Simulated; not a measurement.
# Stability checks on a candidate for GdTaO₄

It was relaxed at this level from a cell as deposited in COD.

The calculation used DFT PBE, scalar-relativistic, plane waves, PAW. Plane waves to 420 eV, a 6×4×4 mesh through Γ for the 12-atom cell and 0.02 eV Gaussian smearing; collinear spin.

```
Gd Ta O
1.0
     5.19745    0.00000    0.00000
     0.00000    5.58213    0.00000
    -0.62957    0.00000    5.34971
Gd Ta O
2 2 8
Direct
  0.50000 0.76722 0.75000
  0.50000 0.23278 0.25000
  0.00000 0.31059 0.75000
  0.00000 0.68941 0.25000
  0.22780 0.43463 0.50418
  0.77220 0.43463 0.99582
  0.77220 0.56537 0.49582
  0.22780 0.56537 0.00418
  0.24780 0.09091 0.89517
  0.75220 0.09091 0.60483
  0.75220 0.90909 0.10483
  0.24780 0.90909 0.39517
```

Energies over the elements count from the elements' standard structures at the same level (O₂ as a molecule), with no fitted energy shifts.

Problem. These tests were run: energy against the elements; random kick, then relaxation without symmetry; phonons at Γ. What do they show?

Solution.

| test | result |
| --- | --- |
| energy against the elements | −3.224 eV/atom |
| random kick, then relaxation without symmetry | returns |
| phonons at Γ | lowest optical mode 97 cm⁻¹ |

It fails none of these tests. Competing phases weren't compared here. Phonons away from Γ weren't computed.

These runs have no spin–orbit coupling, which can matter for Ta. The 4f shell of Gd is treated without a Hubbard U, which places its levels poorly. Another magnetic order may lie lower. The kick test ran on a coarse mesh. The run for the phonons used a 6×4×4 k mesh. The cell carries site moments Gd 6.8 (×2) μB.

Wall time of the runs, where recorded: PBE single point (12 atoms), 50 s; PBE cell relaxation (2 runs, 12 atoms), 2.8 to 5.6 min each; PBE phonon run, 17 min. They ran on 4 threads of Intel Xeon at 2.7 GHz. Launch command: `dft run input.yaml --threads 4 --pin off --max-ram 8192MiB --backend cpu --events-out ev --progress --plain --runs-dir out`. Each time covers all that its run computed. The hosts were shared, so the times are rough. The program was a development build.
